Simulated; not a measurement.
Runs of the program on MgTe. The structure is hexagonal, space group P6_3mc (No. 186). Conventional cell: a = 4.520 Å, b = 4.520 Å, c = 7.330 Å, α = 90.00°, β = 90.00°, γ = 120.00°. Around Te (site symmetry 3m) lie 4 Mg at 2.74 to 2.82 Å. Around Mg (site symmetry 3m) lie 4 Te at 2.74 to 2.82 Å.

```csv
task,level,spin,cell,k mesh,smearing,points for each segment of the path,gap on the mesh (eV),pressure (GPa),relaxed volume (Å³/atom),largest force (eV/Å)
relaxation of cell and atoms,PBE,off,relaxed,7 × 7 × 4,fermi-dirac 0.05 eV,-,2.37,0.0,34.51,-
single point,PBE,off,as given,7 × 7 × 4,gaussian 0.011 eV,-,2.56,2.4,-,0.23
band structure,PBEsol,off,as given,7 × 7 × 4,fermi-dirac 0.05 eV,14,2.43,1.2,-,0.22
relaxation of cell and atoms,LDA,off,relaxed,7 × 7 × 4,fermi-dirac 0.05 eV,-,2.43,0.0,(b),-
band structure,LDA,"SOC, no magnetisation",as given,5 × 5 × 3,fermi-dirac 0.05 eV,14,2.08,-0.1,-,0.22
band structure,LDA,off,as given,7 × 7 × 4,fermi-dirac 0.05 eV,14,2.32,-0.1,-,0.22
relaxation of cell and atoms,PBEsol,off,relaxed,7 × 7 × 4,fermi-dirac 0.05 eV,-,2.38,0.0,33.38,-
band structure,PBE,"SOC, no magnetisation",as given,5 × 5 × 3,fermi-dirac 0.05 eV,14,(a),2.4,-,0.23
band structure,PBE,off,as given,7 × 7 × 4,fermi-dirac 0.05 eV,14,2.56,2.4,-,0.23
```

Alike in all rows: potentials or basis built-in PAW; cutoff (eV) 420.

Q: Fill in the values left out.

A: (a) 2.34; (b) 32.30.

Caveats: spin-orbit coupling is left out, which moves the levels of the heavy elements (some runs); the PAW data sets come from PBE, with cores solved anew for the run's functional, which leaves a small shift of forces and pressure (some runs); odd divisions of the mesh miss points on the zone boundary, where band edges often lie, so the gap on the mesh can be too wide (some runs); the plane-wave basis is chosen anew once the cell has moved, so the energies of steps on either side of that aren't comparable (some runs).

A k mesh can miss the band edges, and rows without SOC leave out spin-orbit coupling on Te.

Run times: 9 timed runs behind this (inputs of 4 atoms) took 4.6 s to 2.8 min of wall time each (median 25 s), on one thread of Intel Xeon at 2.3 GHz. Of these: PBE single point, 4.6 s; PBE band structure, 24 s; PBEsol band structure, 24 s; PBEsol cell relaxation, 27 s; PBE cell relaxation, 28 s; PBE band structure with spin-orbit coupling, 2.8 min. Launch command: `dft run input.yaml --threads 1 --pin off --max-ram 3584MiB --backend cpu --events-out ev --progress --plain --runs-dir out`. This isn't a like-for-like benchmark. The hosts were shared, and the program was a development build.
